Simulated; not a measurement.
Set up this calculation, as the native input.

| Quantity | Value |
| --- | --- |
| Task | relaxation of the atoms |
| Functional | RPBE |
| Dispersion | D3(BJ) |
| Potentials or basis | all-electron LAPW, scalar-relativistic |
| Basis error allowed | 0.002 eV/atom |
| k mesh | 7 × 7 × 7 |
| Occupations | fermi-dirac, width 0.15 eV |
| Spin | collinear spin, random start |
| Starting moments | [0.0, 0.77] μB |

Crystal: ZnNi.

```xyz
2
Lattice="2.9083 0.0000 0.0000 0.0000 2.9083 0.0000 0.0000 0.0000 2.9083" Properties=species:S:1:pos:R:3 pbc="T T T"
Zn    1.4503    1.4416    1.4384
Ni   -0.0006    0.0046    0.0065
```

The cell isn't the ideal one: atoms moved at random, drawn with an rms of 0.02 Å.

The input as run:

input.yaml

```yaml
crystal:
  lattice:
    - [2.9083, 0.0, 0.0]
    - [0.0, 2.9083, 0.0]
    - [0.0, 0.0, 2.9083]
  atoms:
    - { symbol: Zn, position: [0.498677, 0.495693, 0.494574] }
    - { symbol: Ni, position: [-0.000206, 0.001569, 0.002252], spin: 0.77 }
kpoints:
  mp_grid: { grid: [7, 7, 7] }
scf:
  occupations: { method: fermi_dirac, width: 0.15 }
hamiltonian:
  xc: rpbe
  dispersion: d3bj
  pseudopotentials: { kind: all_electron, lapw: { basis_error: 0.002 } }
magnetization:
  spin_polarized: true
output:
  forces: true
  stress: true
relax:
  f_tol: 0.005
  max_steps: 60
```

Potentials or basis: all-electron LAPW, scalar-relativistic.

Launch:

```console
$ dft run input.yaml --threads 2 --pin off --max-ram 5120MiB --backend cpu --events-out ev --progress --plain --runs-dir out
```

Results of the run:

```json
{
  "Energy gained by relaxing": "1.3 meV/atom",
  "Ionic steps": "4",
  "Pressure after relaxing": "-26.6 GPa",
  "Net moment": "0.00 μB per cell",
  "Absolute moment": "0.00 μB per cell"
}
```

Caveat: the starting moments weren't kept.

It took 73 s on 2 threads of Intel(R) Xeon(R) 6975P-C (Granite Rapids), on a shared host, peak memory 0.77 GiB.
